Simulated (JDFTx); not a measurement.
# Pa (P-1) in JDFTx: convergence with n bands

Aim: find how far n bands must go before the results for Pa settle, at BLYP. This setting moves, with any that are tied to it; all else stays.

Program: JDFTx 1.7.0 (patched build). These are calculated values, not measurements. Logs are shortened: lines on timing, memory, paths and dates and some standing lists are left out, and cuts for length are marked. The log counts tension as positive stress, the text compression.

**1. The cell of the first run**

The typed cell holds 1 atom: a = 3.233 Å, b = 3.173 Å, c = 3.223 Å, α = 103.98°, β = 105.14°, γ = 119.47°.

The cell isn't the ideal one: cell strained at random at fixed volume.

**2. With n bands 13**

Pa.in

```
lattice \
   -3.7241494142     3.6827776402     3.7600655489 \
    3.7145892897    -3.6635591255     3.6994752602 \
    3.1066247112     2.9946149746    -3.0447664162
coords-type Cartesian
ion Pa     0.0979147425     0.0384129607    -0.1098312674 1

ion-species pseudo/Pa.upf
elec-cutoff 42
elec-ex-corr gga-x-b88 gga-c-lyp
kpoint-folding 7 7 7
elec-smearing Fermi 0.0018374661
elec-n-bands 13
electronic-SCF nIterations 100 energyDiffThreshold 1e-09
electronic-minimize nIterations 30 energyDiffThreshold 1e-7
converge-empty-states yes
forces-output-coords Cartesian

dump-name run.$VAR
dump End Ecomponents EigStats BandEigs Kpoints Forces Stress
```

Potentials or basis: unnamed-code-NC-SR-PBE.

Command:

```sh
> jdftx -c 1 -i Pa.in -o Pa.out
```

It took 11 min on 1 thread of Intel Xeon Platinum 8488C (Sapphire Rapids), shared host; peak memory 0.32 GiB.

No converged result was reached.

**3. With n bands 14**

Edit Pa.in of step 2 so:

```diff
@@ -12,3 +12,3 @@
 elec-smearing Fermi 0.0018374661
-elec-n-bands 13
+elec-n-bands 14
 electronic-SCF nIterations 100 energyDiffThreshold 1e-09
```

Potentials or basis: unnamed-code-NC-SR-PBE.

Command:

```sh
> jdftx -c 1 -i Pa.in -o Pa.out
```

It took 12 min on 1 thread of Intel Xeon Platinum 8488C (Sapphire Rapids), shared host; peak memory 0.32 GiB.

The calculation stopped without meeting its thresholds.

**4. With n bands 15**

Edit Pa.in of step 3 so:

```diff
@@ -12,3 +12,3 @@
 elec-smearing Fermi 0.0018374661
-elec-n-bands 14
+elec-n-bands 15
 electronic-SCF nIterations 100 energyDiffThreshold 1e-09
```

Command:

```sh
> jdftx -c 1 -i Pa.in -o Pa.out
```

Run time: 13 min. Hardware: 1 thread of Intel Xeon Platinum 8488C (Sapphire Rapids), shared host; peak memory 0.33 GiB.

No converged result was reached.

**5. With n bands 16**

Edit Pa.in of step 4 so:

```diff
@@ -12,3 +12,3 @@
 elec-smearing Fermi 0.0018374661
-elec-n-bands 15
+elec-n-bands 16
 electronic-SCF nIterations 100 energyDiffThreshold 1e-09
```

Potentials or basis: unnamed-code-NC-SR-PBE.

Command:

```sh
> jdftx -c 1 -i Pa.in -o Pa.out
```

The program printed:

```text
[... set-up lines left out ...]
LCAOMinimize: Iter:   0  F: -189.0869473506276677  |grad|_K:  1.941e-03  alpha:  1.000e+00
	FillingsUpdate:  mu: +0.810237102  nElectrons: 23.000000
LCAOMinimize: Iter:   1  F: -189.1437870986526377  |grad|_K:  1.755e-03  alpha:  1.610e-01  linmin: -1.452e-01  cgtest:  8.562e-01
LCAOMinimize: 	Wrong curvature in test step, increasing alphaT to 4.829655e-01.
[... 20 lines of inner loops ...]
LCAOMinimize: Iter:   9  F: -189.2729688525948006  |grad|_K:  9.768e-07  alpha:  8.057e-01  linmin: -2.839e-03  cgtest:  1.312e-02
	FillingsUpdate:  mu: +0.918609089  nElectrons: 23.000000
LCAOMinimize: Iter:  10  F: -189.2729688777193928  |grad|_K:  1.104e-07  alpha:  5.767e-01  linmin:  5.817e-05  cgtest: -3.782e-02
LCAOMinimize: Converged (|Delta F|<1.000000e-06 for 2 iters).

-------- Electronic minimization -----------
Will mix electronic density at each iteration.
	FillingsUpdate:  mu: +0.918609089  nElectrons: 23.000000
	FillingsUpdate:  mu: +0.917115834  nElectrons: 23.000000
SCF: Cycle:  0   F: -189.305227646187660   dF: -3.226e-02   |Residual|: 2.674e-02   |deigs|: 3.170e-03
	FillingsUpdate:  mu: +0.920538102  nElectrons: 23.000000
SCF: Cycle:  1   F: -189.307584809142753   dF: -2.357e-03   |Residual|: 1.475e-02   |deigs|: 5.853e-03
	FillingsUpdate:  mu: +0.921417566  nElectrons: 23.000000
SCF: Cycle:  2   F: -189.307863584996625   dF: -2.788e-04   |Residual|: 6.067e-03   |deigs|: 1.521e-03
	FillingsUpdate:  mu: +0.920752479  nElectrons: 23.000000
SCF: Cycle:  3   F: -189.307913895843541   dF: -5.031e-05   |Residual|: 1.391e-03   |deigs|: 1.144e-03
	FillingsUpdate:  mu: +0.920831550  nElectrons: 23.000000
SCF: Cycle:  4   F: -189.307946991328691   dF: -3.310e-05   |Residual|: 6.582e-04   |deigs|: 1.079e-04
	FillingsUpdate:  mu: +0.920722089  nElectrons: 23.000000
SCF: Cycle:  5   F: -189.307973394633137   dF: -2.640e-05   |Residual|: 4.922e-04   |deigs|: 1.776e-04
	FillingsUpdate:  mu: +0.920664199  nElectrons: 23.000000
SCF: Cycle:  6   F: -189.307992700621384   dF: -1.931e-05   |Residual|: 9.207e-04   |deigs|: 9.049e-05
	FillingsUpdate:  mu: +0.920783325  nElectrons: 23.000000
SCF: Cycle:  7   F: -189.308007781021900   dF: -1.508e-05   |Residual|: 1.810e-03   |deigs|: 1.930e-04
	FillingsUpdate:  mu: +0.920577643  nElectrons: 23.000000
SCF: Cycle:  8   F: -189.308023600327914   dF: -1.582e-05   |Residual|: 1.616e-03   |deigs|: 3.170e-04
	FillingsUpdate:  mu: +0.920586077  nElectrons: 23.000000
SCF: Cycle:  9   F: -189.308030914784752   dF: -7.314e-06   |Residual|: 2.113e-03   |deigs|: 1.545e-05
	FillingsUpdate:  mu: +0.920466840  nElectrons: 23.000000
[... 74 further cycles ...]
SCF: Cycle: 84   F: -189.308078286087181   dF: -1.832e-09   |Residual|: 5.572e-06   |deigs|: 5.433e-07
	FillingsUpdate:  mu: +0.919382105  nElectrons: 23.000000
SCF: Cycle: 85   F: -189.308078287905801   dF: -1.819e-09   |Residual|: 1.773e-06   |deigs|: 1.388e-06
	FillingsUpdate:  mu: +0.919382259  nElectrons: 23.000000
SCF: Cycle: 86   F: -189.308078289417097   dF: -1.511e-09   |Residual|: 2.354e-06   |deigs|: 2.335e-07
	FillingsUpdate:  mu: +0.919381840  nElectrons: 23.000000
SCF: Cycle: 87   F: -189.308078290814535   dF: -1.397e-09   |Residual|: 8.178e-07   |deigs|: 6.712e-07
	FillingsUpdate:  mu: +0.919381724  nElectrons: 23.000000
SCF: Cycle: 88   F: -189.308078292095956   dF: -1.281e-09   |Residual|: 5.705e-07   |deigs|: 1.979e-07
	FillingsUpdate:  mu: +0.919381665  nElectrons: 23.000000
SCF: Cycle: 89   F: -189.308078293294614   dF: -1.199e-09   |Residual|: 5.168e-07   |deigs|: 1.123e-07
	FillingsUpdate:  mu: +0.919381619  nElectrons: 23.000000
SCF: Cycle: 90   F: -189.308078294426679   dF: -1.132e-09   |Residual|: 6.279e-07   |deigs|: 8.961e-08
	FillingsUpdate:  mu: +0.919381583  nElectrons: 23.000000
SCF: Cycle: 91   F: -189.308078295464668   dF: -1.038e-09   |Residual|: 8.194e-07   |deigs|: 7.527e-08
	FillingsUpdate:  mu: +0.919381602  nElectrons: 23.000000
SCF: Cycle: 92   F: -189.308078296410997   dF: -9.463e-10   |Residual|: 1.202e-06   |deigs|: 4.364e-08
	FillingsUpdate:  mu: +0.919381596  nElectrons: 23.000000
SCF: Cycle: 93   F: -189.308078297281952   dF: -8.710e-10   |Residual|: 1.496e-06   |deigs|: 3.831e-08
SCF: Converged (|Delta E|<1.000000e-09 for 2 iters).

Setting wave functions to eigenvectors of Hamiltonian
Converging empty states (this may take a while): |deigs|: 8.341e-07

# Stress tensor in Cartesian coordinates [Eh/a0^3]:
[ -0.000236814  1.77738e-05 -2.85977e-05  ]
[  1.77738e-05 -0.000242508  3.26145e-05  ]
[ -2.85977e-05  3.26145e-05 -0.000131999  ]

# Ionic positions in cartesian coordinates:
ion Pa   0.097914742500000   0.038412960700000  -0.109831267400000 1

# Forces in Cartesian coordinates:
force Pa   0.000000000000000   0.000000000000000   0.000000000000000 1

# Energy components:
   Eewald =     -138.1459661267913646
       EH =       35.5447016630966530
     Eloc =     -125.3730401708783546
      Enl =      -13.6219192739115798
      Exc =      -20.6202901553635236
 Exc_core =        3.7739382790486928
       KE =       69.1353538135168719
-------------------------------------
     Etot =     -189.3072219712825586
       TS =        0.0008563259993921
-------------------------------------
        F =     -189.3080782972819520

IonicMinimize: Iter:   0  F: -189.308078297281952  |grad|_K:  0.000e+00
IonicMinimize: Converged (|grad|_K<1.000000e-04).

#--- Lowdin population analysis ---
# oxidation-state Pa +0.014

Dumping 'run.eigStats' ...
	eMin: -2.378353 at state 148 ( [ +0.428571 +0.428571 -0.428571 ] spin 0 )
	HOMO: +0.919339 at state 57 ( [ +0.142857 -0.428571 -0.428571 ] spin 0 )
	mu  : +0.919381
	LUMO: +0.919470 at state 58 ( [ +0.142857 -0.428571 -0.285714 ] spin 0 )
	eMax: +0.997483 at state 106 ( [ +0.285714 -0.428571 -0.428571 ] spin 0 )
	HOMO-LUMO gap: +0.000131
	Optical gap  : +0.004613 at state 142 ( [ +0.428571 +0.285714 -0.285714 ] spin 0 )
Done!
```

It took 13 min on 1 thread of Intel Xeon Platinum 8488C (Sapphire Rapids), shared host; peak memory 0.34 GiB.

What came out:

| Quantity | Value |
| --- | --- |
| Free energy | -5151.3352 eV |
| Pressure | 6.0 GPa |
| Band gap on the k mesh | none (metal or under the smearing width) |

**6. With n bands 18**

Edit Pa.in of step 5 so:

```diff
@@ -12,3 +12,3 @@
 elec-smearing Fermi 0.0018374661
-elec-n-bands 16
+elec-n-bands 18
 electronic-SCF nIterations 100 energyDiffThreshold 1e-09
```

Potentials or basis: unnamed-code-NC-SR-PBE.

Command:

```sh
> jdftx -c 1 -i Pa.in -o Pa.out
```

Wall time 6.6 min (1 thread of Intel Xeon Platinum 8488C (Sapphire Rapids), shared host); peak memory 0.34 GiB.

The run converged. Its results:

| Item | Value |
| --- | --- |
| Free energy | -5151.3352 eV |
| Pressure | 6.0 GPa |
| Band gap on the k mesh | none (metal or under the smearing width) |

**7. With n bands 22**

Edit Pa.in of step 6 so:

```diff
@@ -12,3 +12,3 @@
 elec-smearing Fermi 0.0018374661
-elec-n-bands 18
+elec-n-bands 22
 electronic-SCF nIterations 100 energyDiffThreshold 1e-09
```

Command:

```sh
> jdftx -c 1 -i Pa.in -o Pa.out
```

Wall time 4 min (1 thread of Intel Xeon Platinum 8488C (Sapphire Rapids), shared host); peak memory 0.36 GiB.

It converged, with:

```
Free energy            : -5151.3352 eV
Pressure               : 6.0 GPa
Band gap on the k mesh : none (metal or under the smearing width)
```

**8. With n bands 28**

Edit Pa.in of step 7 so:

```diff
@@ -12,3 +12,3 @@
 elec-smearing Fermi 0.0018374661
-elec-n-bands 22
+elec-n-bands 28
 electronic-SCF nIterations 100 energyDiffThreshold 1e-09
```

Command:

```sh
> jdftx -c 1 -i Pa.in -o Pa.out
```

Wall time 4 min (1 thread of Intel Xeon Platinum 8488C (Sapphire Rapids), shared host); peak memory 0.4 GiB.

The run converged. Its results:

- Free energy: -5151.3352 eV
- Pressure: 6.0 GPa
- Band gap on the k mesh: none (metal or under the smearing width)

**9. Summary**

```csv
n bands,"energy less the tightest run, at zero smearing (meV/atom)",SCF cycles,CPU time (s),peak memory (GiB)
13,not converged,-,-,-
14,not converged,-,-,-
15,not converged,-,-,-
16,0.00,94,780,0.34
18,0.00,38,400,0.34
22,0.00,13,240,0.36
28,0.00,9,240,0.4
```

Against the tightest run, the energy stays within 1 meV/atom from 16 on. The tightest run that finished is the yardstick and may itself not be fully converged.

Caveats: all runs use coarse meshes; the potentials were made for another functional, which shifts forces and pressure; spin-orbit coupling is left out, which moves the levels of the heavy elements.
